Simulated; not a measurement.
Wanted: the native input for a run.

```yaml
Task: single point
Functional: PBE
Potentials_or_basis: built-in PAW
Cutoff: 350 eV
Density_cutoff: 1400 eV
k_mesh: 6 × 6 × 6
Occupations: fermi-dirac, width 0.05 eV
Spin: no spin polarisation
```

Crystal: ZrO2.

```xyz
9
Lattice="5.4206 0.0000 0.0000 -1.9381 5.0684 0.0000 -1.7099 -2.4858 4.8866" Properties=species:S:1:pos:R:3 pbc="T T T"
Zr    2.7103    0.0000    0.0000
Zr    1.2618    2.8994    2.4417
Zr    0.5109   -0.3168    2.4449
O    -0.2266    3.6168    1.1261
O     4.1879   -0.5494    1.3953
O     0.0888    1.3992    3.4798
O    -2.4152    3.1320    3.4912
O     1.6838    1.1833    1.4068
O     1.9992   -1.0342    3.7605
```

The cell comes from a database or a generator and needn't be the stable form of this composition.

The input as run:

input.yaml

```yaml
crystal:
  lattice:
    - [5.4206002078, 0.0, 0.0]
    - [-1.9380668938, 5.0684057274, 0.0]
    - [-1.7099167322, -2.4858155556, 4.8865885436]
  atoms:
    - { symbol: Zr, position: [0.5, 0.0, 0.0] }
    - { symbol: Zr, position: [0.68253909, 0.81711481, 0.49966408] }
    - { symbol: Zr, position: [0.31746091, 0.18288519, 0.50033592] }
    - { symbol: O, position: [0.32644166, 0.82661231, 0.23044715] }
    - { symbol: O, position: [0.87397444, 0.03165411, 0.2855448] }
    - { symbol: O, position: [0.46459987, 0.62532707, 0.71210682] }
    - { symbol: O, position: [0.12602556, 0.96834589, 0.7144552] }
    - { symbol: O, position: [0.53540013, 0.37467293, 0.28789318] }
    - { symbol: O, position: [0.67355834, 0.17338769, 0.76955285] }
hamiltonian:
  xc: pbe
  pseudopotentials: { kind: paw }
kpoints:
  mp_grid: { grid: [6, 6, 6] }
scf:
  occupations: { method: fermi_dirac, width: 0.05 }
basis:
  ecutwfc: "350 eV"
output:
  forces: true
  stress: true
  eigenvalues: true
```

Potentials or basis: built-in PAW.

Command:

```bash
$ dft run input.yaml --threads 4 --pin off --max-ram 11264MiB --backend cpu --events-out ev --progress --plain --runs-dir out
```

Results of the run:

```
Pressure               : 2.6 GPa
Largest force          : 0.184 eV/Å
Band gap on the k mesh : 4.06 eV, indirect (least direct gap 4.45 eV)
```

Caveat: the pressure holds a Pulay correction of +5.9 GPa for the finite cutoff; the cutoff lies under the one recommended for these potentials.

Wall time 6.7 s on 4 threads of Arm Neoverse V2, with other jobs on the host, peak memory 0.67 GiB.
